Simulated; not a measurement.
Input and command of a plane-wave DFT calculation:

```yaml
crystal:
  lattice:
    - [3.857, 0.0, 0.0]
    - [0.0, 3.857, 0.0]
    - [0.0, 0.0, 3.857]
  atoms:
    - { symbol: Nb, position: [0.0, 0.0, 0.0] }
    - { symbol: Rh, position: [0.0, 0.5, 0.5] }
    - { symbol: Rh, position: [0.5, 0.0, 0.5] }
    - { symbol: Rh, position: [0.5, 0.5, 0.0] }
basis:
  ecutwfc: 420
kpoints:
  mp_grid: { grid: [6, 6, 6] }
hamiltonian:
  xc: pbe
scf:
  occupations: { method: gaussian, width: 0.1 }
output:
  forces: true
  stress: true
  eigenvalues: true
```

```bash
dft run input.yaml --threads 1 --pin off --max-ram 2560MiB --backend cpu --events-out ev --progress --plain --runs-dir out
```

Processor: Intel(R) Xeon(R) 6975P-C (Granite Rapids), 1 thread, on a host shared with other jobs.

Estimate time, memory and problem size.

About 1.1 s on 1 thread of Intel(R) Xeon(R) 6975P-C (Granite Rapids), with other jobs on the host, peak memory 0.42 GiB. It solves 39 bands at 20 k points (the mesh reduced by the symmetry that the task leaves, which can be less than the crystal's) with about 1141 plane waves, in 6 SCF iterations.
